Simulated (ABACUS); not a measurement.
The system is TiH2.

```
CELL_PARAMETERS angstrom
-1.59650 1.59650 2.13350
1.59650 -1.59650 2.13350
1.59650 1.59650 -2.13350
ATOMIC_POSITIONS crystal
Ti 0.00000 0.00000 0.00000
H 0.25000 0.75000 0.50000
H 0.75000 0.25000 0.50000
```

- Program: ABACUS 3.10.1
- Task: single point
- Functional: PBE
- Potentials or basis: PseudoDojo NC SR 0.4.1 PBE standard
- Cutoff: 1143 eV
- Density cutoff: 4572 eV
- Basis: plane waves
- k mesh: 12 × 12 × 12
- Occupations: fermi-dirac, width 0.05 eV
- Spin: no spin polarisation

On this cell: pressure -1.0 GPa; largest force under 0.003 eV/Å; band gap on the k mesh none (metal or under the smearing width).

The same run follows on a disturbed copy (atoms moved at random, drawn with an rms of 0.05 Å):

```
Ti H
1.0
    -1.59650    1.59650    2.13350
     1.59650   -1.59650    2.13350
     1.59650    1.59650   -2.13350
Ti H
1 2
Direct
  0.00394 0.00030 0.98696
  0.26532 0.75788 0.50513
  0.75114 0.25632 0.50780
```

Question: What does the disturbed cell give?

Answer: The energy (extrapolated to zero smearing) moves by +4.3 meV/atom; pressure -0.9 GPa; largest force 0.381 eV/Å; band gap on the k mesh none (metal or under the smearing width).

Forces in eV/Å, atoms in the order of the input:
```
Ti   0.263  0.236 -0.143
H   -0.074 -0.160 -0.052
H   -0.189 -0.076  0.195
```

Stress tensor (GPa, compression positive):
```
-1.79 -0.02  0.47
-0.02  0.22  0.35
 0.47  0.35 -0.98
```

Time and hardware: of two timed runs behind this (PBE single point; inputs of 3 atoms), the shorter took 16 s of wall time and the longer 62 s, on 4 MPI ranks of Intel Xeon Platinum 8375C (Ice Lake). Launch command: `OMP_NUM_THREADS=1 mpirun -np 4 abacus > log`. The hosts were shared, so the times are rough.
